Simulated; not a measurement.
Runs of the program on BiBrO. The structure is tetragonal, space group P4/nmm (No. 129). The conventional cell has a = 3.916 Å, b = 3.916 Å, c = 8.077 Å, α = 90.00°, β = 90.00°, γ = 90.00°. Around Bi (site symmetry 4mm) lie 4 O at 2.32 Å. Around Br (site symmetry 4mm) lie 4 Bi at 3.18 Å and 4 O at 3.42 Å. O (site symmetry -4m2) is surrounded by 4 Bi at 2.32 Å.

| task | level | spin | cell | k mesh | cutoff (eV) | smearing | points for each segment of the path | gap on the mesh (eV) | pressure (GPa) | relaxed volume (Å³/atom) | largest force (eV/Å) |
| --- | --- | --- | --- | --- | --- | --- | --- | --- | --- | --- | --- |
| relaxation of cell and atoms | PBEsol+D4 | off | relaxed | 7 × 7 × 4 | 420 | fermi-dirac 0.05 eV | - | 2.05 | 0.0 | 19.88 | - |
| relaxation of cell and atoms | PBE+D3(BJ) | off | relaxed | 7 × 7 × 4 | 420 | fermi-dirac 0.05 eV | - | 2.18 | 0.0 | 21.00 | - |
| band structure | r2SCAN | SOC, no magnetisation | as given | 5 × 5 × 3 | 500 | fermi-dirac 0.05 eV | 14 | 2.24 | (a) | - | 0.18 |
| relaxation of cell and atoms | PBE+D4 | off | relaxed | 7 × 7 × 4 | 420 | fermi-dirac 0.05 eV | - | 2.18 | 0.0 | 20.98 | - |
| single point | PBE | off | as given | 7 × 7 × 4 | 420 | gaussian 0.014 eV | - | 2.18 | (c) | - | (b) |

Alike in all rows: potentials or basis built-in PAW.

Task: Estimate the missing entries.

Result: (a) 1.8; (b) 0.41; (c) 4.0.

Caveats: odd divisions of the mesh miss points on the zone boundary, where band edges often lie, so the gap on the mesh can be too wide (some runs); spin-orbit coupling is left out, which as a rule narrows the gap of such compounds by several tenths of an eV (some runs); the plane-wave basis is chosen anew once the cell has moved, so the energies of steps on either side of that aren't comparable (some runs); the PAW data sets come from PBE, with cores solved anew for the run's functional, which leaves a small shift of forces and pressure (some runs).

A k mesh can miss the band edges, and rows without SOC leave out spin-orbit coupling on Bi, Br.

Wall time of the runs with 6 atoms in the input: PBE single point, 1.4 s; PBE+D3(BJ) cell relaxation, 11 s; PBE+D4 cell relaxation, 11 s; PBEsol+D4 cell relaxation, 12 s; r2SCAN band structure with spin-orbit coupling, 1.7 min. They ran on 2 threads of AMD EPYC 9R45 (Zen 5). Launch command: `dft run input.yaml --threads 2 --pin off --max-ram 5632MiB --backend cpu --events-out ev --progress --plain --runs-dir out`. Each time covers all that its run computed. The hosts were shared, and the program was a development build.
